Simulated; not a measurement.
## A series in volume scale on CdTe

All results are calculated. Free energy against uniform scaling of the volume at fixed shape and fractions; periodic cell, basis, potentials, k mesh and filling as listed.

The cell before it is scaled or strained (space group P6_3mc, No. 186):
```
CELL_PARAMETERS angstrom
4.63330 0.00000 0.00000
-2.31660 4.01250 0.00000
0.00000 0.00000 7.60240
ATOMIC_POSITIONS crystal
Cd 0.33333 0.66667 0.00036
Cd 0.66667 0.33333 0.50036
Te 0.33333 0.66667 0.37464
Te 0.66667 0.33333 0.87464
```

Settings of every row: functional PBEsol; dispersion none; potentials PAW; wave cutoff 500 eV; density cutoff 2000 eV; k mesh 6x6x4; k shift 0x0x0; occupations fixed; smearing width 0 eV; spin none.

Limits: coarse k mesh, up to 40 meV an atom off; no spin-orbit coupling, which can matter with elements this heavy; the cell comes from a prototype or a list of computed structures and needn't be the stable phase.

```csv
row,volume scale,V (Å³/atom),energy above lowest point (meV/atom),pressure (GPa)
1,0.92,32.508,11.4,2.33
2,0.9467,33.451,?,?
3,0.9733,34.391,0,-0.25
4,1,35.334,4.5,-1.26
5,1.0267,36.278,14.6,-2.12
6,1.0533,37.218,29.3,-2.86
7,1.08,38.161,48,-3.48
```

Question: what energy above lowest point and pressure should row 2 give?

Worked fit of energy above lowest point. Take u = (V_r/V)^(2/3) − 1 with V_r = 35.806 Å³ an atom, which is twice the finite (Eulerian) strain; such expansions in the strain, on which the Birch-Murnaghan equation of state is built, carry the rest volume and the bulk modulus. The shown rows have u = 0.06654, 0.02724, 0.00889, -0.00869, -0.02546, -0.04158. Least squares give energy above lowest point = 8.93 − 574.7 × u + 8941 × u² + 3823 × u³ meV/atom; a parabola predicts inner rows, each left out in turn, worse (root mean square 0.18 against 0.041 meV/atom). All shown rows lie on it to the printed digit. Its lowest point lies at u = 0.0315, or V = 34.18 Å³ an atom, and the curvature there gives the bulk modulus at fixed shape and fractions, B = (4/9)(1 + u)² E″(u)/V = 41.2 GPa. Letting shape and atoms relax would as a rule lower it, by much in layered, chain or molecular crystals. The withheld row has u = 0.0464, so the fit gives 8.93 − 574.7 × (0.0464) + 8941 × (0.0464)² + 3823 × (0.0464)³ = 1.9 meV/atom.

The calculation gave 1.9 meV/atom. The fit meets it to the printed digit.

Worked fit of pressure. Take u = (V_r/V)^(2/3) − 1 with V_r = 35.806 Å³ an atom, which is twice the finite (Eulerian) strain; such expansions in the strain, on which the Birch-Murnaghan equation of state is built, carry the rest volume and the bulk modulus. The shown rows have u = 0.06654, 0.02724, 0.00889, -0.00869, -0.02546, -0.04158. Least squares give pressure = −1.709 + 49.05 × u + 162.5 × u² + 189 × u³ GPa; a parabola predicts inner rows, each left out in turn, worse (root mean square 0.01 against 0.0057 GPa). All shown rows lie on it to the printed digit. The pressure vanishes at u = 0.0314, or V = 34.18 Å³ an atom, and there the bulk modulus at fixed shape and fractions is B = −V dP/dV = (2/3)(1 + u) dP/du = 41.1 GPa. Letting shape and atoms relax would as a rule lower it, by much in layered, chain or molecular crystals. The withheld row has u = 0.0464, so the fit gives −1.709 + 49.05 × (0.0464) + 162.5 × (0.0464)² + 189 × (0.0464)³ = 0.94 GPa.

The calculation gave 0.94 GPa. The fit meets it to the printed digit.

Timing: 6 timed runs behind this (inputs of 4 atoms) took 9.3 to 10 s of wall time each (median 9.6 s), on one thread of Arm Neoverse V1. The hosts were shared with other jobs. The program was a development build.
